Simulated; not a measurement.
Here is a calculation.

input.yaml

```yaml
crystal:
  lattice:
    - [1.654122, -2.341613, 0.0]
    - [1.654122, 2.341613, 0.0]
    - [0.0, 0.0, 4.162423]
  atoms:
    - { symbol: Ta, position: [0.5, 0.5, 0.5] }
    - { symbol: Ru, position: [0.0, 0.0, 0.0] }
kpoints:
  mp_grid: { grid: [10, 10, 7] }
scf:
  occupations: { method: fermi_dirac, width: 0.05 }
hamiltonian:
  xc: pbesol
  pseudopotentials: { kind: all_electron, lapw: { basis_error: 0.001 } }
output:
  forces: true
  stress: true
relax:
  f_tol: 0.005
  max_steps: 60
  cell: { p_target: 5 }
```

Potentials or basis: all-electron LAPW, scalar-relativistic.

Command:

```sh
$ dft run input.yaml --threads 1 --pin off --max-ram 3072MiB --backend cpu --events-out ev --progress --plain --runs-dir out
```

**Question.** What does it give for the space group after relaxing (to 0.05 Å)?

**Answer.** Cmmm (No. 65).

**Question.** Predict the relaxed volume.

**Answer.** 15.24 Å³/atom.

**Question.** Estimate the relaxed cell.

**Answer.** a = 2.795 Å, b = 2.795 Å, c = 4.121 Å, α = 90.00°, β = 90.00°, γ = 108.84°.

Final structure:
```
Ta Ru
1.0
     1.62648   -2.27333    0.00000
     1.62648    2.27333    0.00000
     0.00000    0.00000    4.12101
Ta Ru
1 1
Direct
  0.50000 0.50000 0.50000
  0.00000 0.00000 0.00000
```

Spin-orbit coupling is left out, which matters for the levels of Ta.

Cost: the PBEsol cell relaxation behind this (2 atoms in its input) took 6.5 min (wall time) on one thread of Arm Neoverse V1, with a peak memory of 0.75 GiB. The host was shared, and the program was a development build.
